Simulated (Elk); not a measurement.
GdSe: eigenvalues along the path

```yaml
crystal:
  lattice:
    - [0.00000, 2.91156, 2.91156]
    - [2.91156, 0.00000, 2.91156]
    - [2.91156, 2.91156, 0.00000]
  atoms:
    - { symbol: Gd, position: [0.00000, 0.00000, 0.00000] }
    - { symbol: Se, position: [0.50000, 0.50000, 0.50000] }
```

Atom numbers follow the list: Gd1, Se2.

The cell is the one relaxed in the Materials Project (mp-510404), not relaxed further here; entries there can be hypothetical.

Where the f shell is localised, expect the real compound to differ from this run without U.

Runs of this kind can end on a higher state of the open shell or of the magnetic order, so this needn't be the ground state of the method.

No spin–orbit coupling, which matters for the heavy atoms here.

Method: Elk 11.2.3 with local patches, DFT, PBE, all-electron APW+lo, Dirac cores, scalar-relativistic bands.

Settings: a Γ-centred 10×10×10 k mesh, Fermi–Dirac smearing of 0.0544 eV, R·Kmax = 8 on the mean sphere radius, lmax = 10, spin-polarised from start moments Gd1 up, ending with a cell moment of 6.73 μB; no run of a second program bears this one out, and levels, gaps and moments can depend on Elk's basis and start.

Path points, in fractions of the reciprocal vectors: Γ (0.000, 0.000, 0.000), X (0.500, 0.000, 0.500), U (0.625, 0.250, 0.625), K (0.375, 0.375, 0.750), L (0.500, 0.500, 0.500), W (0.500, 0.250, 0.750). Levels in eV from the Fermi level, spin up; bands 10 to 30, counted from the lowest band of the run. The gap is zero.

```
# k(1/Å) point b10 b11 b12 b13 b14 b15 b16 b17 b18 b19 b20 b21 b22 b23 b24 b25 b26 b27 b28 b29 b30
0.000 Γ -14.73 -4.81 -4.80 -4.80 -4.52 -4.50 -4.49 -4.49 -2.32 -2.31 -2.31 0.03 0.03 0.03 0.77 0.85 0.86 6.68 13.09 13.09 13.09
0.154 - -14.67 -4.84 -4.80 -4.80 -4.52 -4.50 -4.49 -4.49 -2.92 -2.45 -2.45 -0.11 0.32 0.32 0.88 0.90 1.73 6.96 12.14 12.14 13.15
0.308 - -14.51 -4.98 -4.79 -4.79 -4.52 -4.51 -4.51 -4.49 -3.78 -2.71 -2.71 -0.46 1.04 1.04 1.05 1.11 3.53 7.73 10.81 10.82 11.17
0.462 - -14.33 -5.25 -4.78 -4.77 -4.53 -4.52 -4.52 -4.49 -4.26 -2.93 -2.92 -0.89 1.26 1.47 1.94 1.94 5.49 8.81 8.96 9.72 9.72
0.617 - -14.21 -5.40 -4.78 -4.77 -4.54 -4.53 -4.52 -4.47 -4.44 -3.06 -3.05 -1.29 1.52 1.93 2.80 2.81 6.85 7.21 9.09 9.09 9.99
0.771 - -14.18 -5.26 -4.78 -4.77 -4.55 -4.53 -4.52 -4.49 -4.46 -3.11 -3.10 -1.61 1.77 2.41 3.38 3.38 5.16 7.94 9.19 9.19 11.00
0.925 - -14.20 -4.98 -4.78 -4.77 -4.56 -4.52 -4.52 -4.51 -4.45 -3.11 -3.11 -1.82 1.96 2.69 3.60 3.60 4.07 7.89 10.11 10.11 11.62
1.079 X -14.21 -4.83 -4.78 -4.78 -4.56 -4.52 -4.52 -4.51 -4.45 -3.11 -3.11 -1.89 2.03 2.67 3.63 3.63 3.81 7.76 11.32 11.32 11.81
1.206 - -14.18 -4.83 -4.81 -4.77 -4.56 -4.52 -4.52 -4.51 -4.44 -3.43 -3.21 -1.58 2.25 2.91 3.56 3.57 3.78 7.68 10.68 11.29 11.54
1.333 - -14.11 -4.90 -4.80 -4.77 -4.56 -4.52 -4.52 -4.49 -4.44 -3.97 -3.48 -0.97 2.87 3.34 3.36 3.36 3.89 7.51 9.71 10.99 11.12
1.460 U -14.01 -5.15 -4.77 -4.76 -4.56 -4.52 -4.51 -4.47 -4.43 -4.34 -3.78 -0.22 3.00 3.04 3.24 3.76 4.71 7.39 8.66 10.66 10.70
1.593 - -13.97 -5.26 -4.76 -4.75 -4.55 -4.52 -4.50 -4.46 -4.44 -4.36 -3.93 0.18 2.36 3.13 3.34 3.70 5.51 7.44 8.38 9.90 10.96
1.725 - -13.95 -5.33 -4.76 -4.75 -4.54 -4.53 -4.50 -4.46 -4.45 -4.32 -4.08 0.82 1.59 3.12 3.50 3.52 6.53 7.50 8.27 8.90 11.09
1.857 - -13.95 -5.33 -4.76 -4.75 -4.54 -4.53 -4.50 -4.46 -4.45 -4.32 -4.08 0.82 1.59 3.12 3.50 3.52 6.53 7.50 8.27 8.90 11.09
1.989 - -13.97 -5.26 -4.76 -4.75 -4.55 -4.52 -4.51 -4.46 -4.43 -4.37 -3.93 0.18 2.36 3.13 3.34 3.70 5.51 7.44 8.38 9.90 10.96
2.121 K -14.01 -5.15 -4.77 -4.76 -4.56 -4.52 -4.51 -4.47 -4.43 -4.34 -3.78 -0.22 3.00 3.04 3.23 3.76 4.71 7.39 8.66 10.66 10.70
2.264 - -13.91 -5.55 -4.75 -4.74 -4.55 -4.52 -4.50 -4.49 -4.46 -4.34 -4.08 0.77 2.52 2.56 2.89 4.94 5.49 7.43 7.83 9.80 10.58
2.407 - -13.87 -5.80 -4.74 -4.73 -4.55 -4.55 -4.50 -4.48 -4.47 -4.24 -4.16 1.87 1.98 2.04 2.49 5.00 6.10 7.66 8.08 8.68 10.73
2.550 - -13.94 -5.81 -4.75 -4.74 -4.56 -4.54 -4.50 -4.47 -4.43 -4.20 -3.90 1.45 1.52 2.01 2.77 4.21 6.18 8.03 8.08 8.58 11.07
2.693 - -14.10 -5.56 -4.77 -4.76 -4.55 -4.53 -4.50 -4.48 -4.32 -3.98 -3.56 0.97 1.05 1.63 2.27 4.30 4.94 7.84 8.41 9.83 11.53
2.837 - -14.32 -5.20 -4.79 -4.78 -4.53 -4.52 -4.50 -4.49 -4.06 -3.60 -3.16 0.57 0.65 1.29 1.42 3.55 3.67 8.31 8.72 10.91 11.30
2.980 - -14.53 -4.94 -4.80 -4.79 -4.52 -4.52 -4.49 -4.49 -3.50 -3.09 -2.76 0.28 0.33 0.71 1.04 2.28 2.46 7.58 10.35 11.41 12.58
3.123 - -14.68 -4.83 -4.80 -4.80 -4.52 -4.50 -4.49 -4.49 -2.75 -2.57 -2.44 0.09 0.11 0.24 0.88 1.28 1.31 6.93 12.09 12.36 12.95
3.266 Γ -14.73 -4.81 -4.80 -4.80 -4.52 -4.50 -4.49 -4.49 -2.32 -2.31 -2.31 0.03 0.03 0.03 0.77 0.85 0.86 6.68 13.09 13.09 13.09
3.421 - -14.67 -4.84 -4.80 -4.80 -4.52 -4.50 -4.49 -4.49 -2.78 -2.57 -2.57 0.14 0.17 0.17 1.21 1.22 1.25 6.97 11.95 12.50 12.51
3.577 - -14.49 -4.98 -4.79 -4.79 -4.52 -4.52 -4.50 -4.49 -3.58 -3.09 -3.08 0.29 0.52 0.53 2.10 2.11 2.34 7.69 10.42 11.22 11.22
3.733 - -14.23 -5.33 -4.77 -4.77 -4.53 -4.53 -4.50 -4.49 -4.16 -3.61 -3.61 0.55 1.05 1.05 3.25 3.25 3.45 7.93 9.73 9.73 10.08
3.889 - -13.97 -5.86 -4.74 -4.74 -4.55 -4.54 -4.50 -4.48 -4.39 -4.03 -4.03 0.99 1.70 1.71 3.95 4.46 4.46 7.68 8.30 8.30 11.36
4.044 - -13.76 -6.29 -4.68 -4.68 -4.56 -4.55 -4.51 -4.49 -4.44 -4.34 -4.34 1.63 2.34 2.34 3.42 5.56 5.56 7.12 7.12 8.34 11.70
4.200 L -13.68 -6.44 -4.60 -4.60 -4.57 -4.56 -4.52 -4.51 -4.50 -4.49 -4.45 2.31 2.65 2.65 2.67 6.24 6.24 6.42 6.43 8.90 11.24
4.327 - -13.70 -6.37 -4.64 -4.63 -4.56 -4.55 -4.52 -4.50 -4.49 -4.43 -4.43 1.97 2.49 2.71 3.08 5.82 5.86 6.81 6.82 8.64 11.31
4.454 - -13.76 -6.16 -4.69 -4.68 -4.55 -4.54 -4.52 -4.51 -4.47 -4.39 -4.31 1.61 2.09 2.85 3.62 5.18 5.51 7.25 7.32 8.33 11.39
4.582 - -13.84 -5.85 -4.72 -4.72 -4.54 -4.53 -4.52 -4.50 -4.46 -4.34 -4.19 1.36 1.65 3.06 3.83 4.39 5.61 7.45 7.88 8.31 11.31
4.709 - -13.92 -5.50 -4.75 -4.74 -4.53 -4.53 -4.50 -4.49 -4.46 -4.31 -4.12 1.22 1.31 3.24 3.62 3.65 6.31 7.48 8.39 8.41 11.14
4.836 - -13.97 -5.22 -4.76 -4.76 -4.54 -4.53 -4.50 -4.45 -4.41 -4.30 -4.14 1.16 1.16 2.88 3.37 3.58 7.21 7.49 8.36 8.59 11.23
4.963 W -13.99 -5.11 -4.77 -4.77 -4.53 -4.53 -4.49 -4.44 -4.29 -4.29 -4.24 1.14 1.15 2.63 3.27 3.65 7.49 7.85 8.32 8.32 11.79
5.098 - -14.03 -5.03 -4.78 -4.77 -4.54 -4.53 -4.50 -4.44 -4.43 -4.13 -4.06 0.15 2.12 2.55 3.36 3.65 5.87 7.84 9.01 9.39 11.79
5.233 - -14.11 -4.89 -4.80 -4.77 -4.55 -4.52 -4.51 -4.49 -4.44 -3.81 -3.73 -0.76 2.39 2.95 3.50 3.64 4.29 7.63 9.82 10.64 11.61
5.368 - -14.18 -4.82 -4.80 -4.78 -4.56 -4.52 -4.52 -4.51 -4.44 -3.35 -3.35 -1.52 2.20 3.00 3.47 3.64 3.78 7.68 10.68 11.20 11.73
5.503 X -14.21 -4.83 -4.78 -4.78 -4.56 -4.52 -4.52 -4.51 -4.45 -3.11 -3.11 -1.89 2.03 2.67 3.63 3.63 3.81 7.76 11.32 11.32 11.81
```

Cost: the Elk run behind this (2 atoms in its input) took 4.4 min of wall time on one thread (processor not recorded).
